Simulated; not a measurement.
PbClF (Matlockite):

```
Pb Cl F
1.0
     4.10600    0.00000    0.00000
     0.00000    4.10600    0.00000
     0.00000    0.00000    7.23000
Pb Cl F
2 2 2
Direct
  0.50000 0.00000 0.80000
  0.00000 0.50000 0.20000
  0.50000 0.00000 0.35000
  0.00000 0.50000 0.65000
  0.50000 0.50000 0.00000
  0.00000 0.00000 0.00000
```

Base run:

| Quantity | Value |
| --- | --- |
| Program | unnamed code |
| Functional | PBEsol |
| Potentials or basis | built-in PAW |
| Cutoff | 420 eV (not typed: the program's choice for these potentials) |
| k mesh | 7 × 7 × 4 |
| Occupations | fermi-dirac, width 0.05 eV |
| Spin | no spin polarisation |

Its results: band gap on the k mesh 3.22 eV, direct; pressure -0.7 GPa; largest force 0.361 eV/Å.

**Question.** The run is repeated on the same cell with these changes: functional from PBEsol to PBE. What comes out?

**Answer.** Band gap on the k mesh 3.37 eV, direct; pressure 2.9 GPa; largest force 0.530 eV/Å.

PBE binds less tightly than PBEsol, so the same cell stands under more pressure.

Caveats: spin-orbit coupling is left out, which as a rule narrows the gap of such compounds by several tenths of an eV; the PAW data sets come from PBE, with cores solved anew for the run's functional, which leaves a small shift of forces and pressure (some runs).

Wall times with 6 atoms in the input: PBE band structure, 29 s; PBEsol band structure, 30 s. They ran on 2 threads of Intel Xeon at 2.5 GHz (Skylake/Cascade Lake). Launch command: `dft run input.yaml --threads 2 --pin off --max-ram 5632MiB --backend cpu --events-out ev --progress --plain --runs-dir out`. Each time covers all that its run computed. The hosts were shared, and the program was a development build.
